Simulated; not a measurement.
Crystal: InGaN2.

```
In Ga N
1.0
     3.39929    0.00000    0.00000
    -1.69964    2.94387    0.00000
     0.00000    0.00000    5.55161
In Ga N
1 1 2
Direct
  0.00000 0.00000 0.99840
  0.66667 0.33333 0.49536
  0.00000 0.00000 0.60222
  0.66667 0.33333 0.14562
```

The cell comes from a database or a generator and needn't be the stable form of this composition.

Base run:

* Program: an electronic-structure code
* Functional: PBEsol
* Potentials or basis: all-electron LAPW, scalar-relativistic
* Cutoff: 393 eV
* Density cutoff: 1573 eV
* Basis error allowed: 0.002 eV/atom
* k mesh: 9 × 9 × 5
* Occupations: fermi-dirac, width 0.05 eV
* Spin: no spin polarisation

Its results: band gap on the k mesh 0.19 eV, direct; pressure -5.2 GPa; largest force 0.062 eV/Å.

Problem. The run is repeated on the same cell with these changes: functional from PBEsol to LDA. What comes out?

Solution. Band gap on the k mesh 0.22 eV, direct; pressure -9.3 GPa; largest force 0.067 eV/Å.

LDA binds more tightly than PBEsol, so the same cell stands under less pressure.

Caveats: spin-orbit coupling is left out, which moves the levels of the heavy elements.

Not every run made on this cell is shown here.

Wall times with 4 atoms in the input: LDA band structure, 37 s; PBEsol band structure, 38 s. They ran on 2 threads of AMD EPYC 7R43 (Zen 3). Launch command: `dft run input.yaml --threads 2 --pin off --max-ram 8192MiB --backend cpu --events-out ev --progress --plain --runs-dir out`. Each time covers all that its run computed. The hosts were shared, and the program was a development build.
